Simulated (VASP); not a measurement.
A run of VASP 6.6.1 is set up as follows.

The input INCAR:

```
PREC     = Accurate       # precision mode
ENCUT    = 520            # plane-wave cutoff, eV
EDIFF    = 1E-7           # SCF threshold, eV
ISMEAR   = 0              # smearing method
SIGMA    = 0.02           # smearing width, eV
LREAL    = F              # projectors in reciprocal space
LASPH    = T              # aspherical terms in the spheres
NELM     = 100            # most SCF steps
ALGO     = Normal         # electronic algorithm
ISIF     = 2              # what is computed and relaxed
LWAVE    = F              # write WAVECAR
LCHARG   = F              # write CHGCAR
GGA      = PE             # functional
NBANDS   = 16             # bands
```

File KPOINTS:

```
Automatic mesh
0
Gamma
  6 6 4
```

Contents of POSCAR:

```
HBr
1.0
    3.0822156000     -2.7356672000      0.0000000000
    3.0822156000      2.7356672000      0.0000000000
    0.0000000000      0.0000000000      5.4821271400
H Br
2 2
Direct
    0.9209739618      0.0790260382      0.8247077613
    0.0790260382      0.9209739618      0.3247077613
    0.7460842637      0.2539157363     -0.0037077613
    0.2539157363      0.7460842637      0.4962922387
```

Potentials or basis: VASP PAW PBE potentials, release 64 (H, Br).

The run is started by

```console
$ cat potpaw_PBE.64/H/POTCAR potpaw_PBE.64/Br/POTCAR > POTCAR
$ mpirun -np 1 vasp_std > vasp.out
```

Predict the largest force.

3.072 eV/Å.

Predict the pressure.

5.7 GPa.

Forces in eV/Å, atoms in the order of the input:
```
H    0.000 -2.181 -2.146
H    0.000  2.181 -2.146
Br   0.000  2.198  2.146
Br   0.000 -2.198  2.146
```

Caveat: forces of over 1 eV/Å show positions far from the minimum, so gaps and moduli don't describe the material at rest.

Run time: the PBE single point behind this (4 atoms in its input) needed 20 s (wall time) on one MPI rank of Intel Xeon 6975P-C (Granite Rapids). The host was shared with other jobs, which can slow a run.
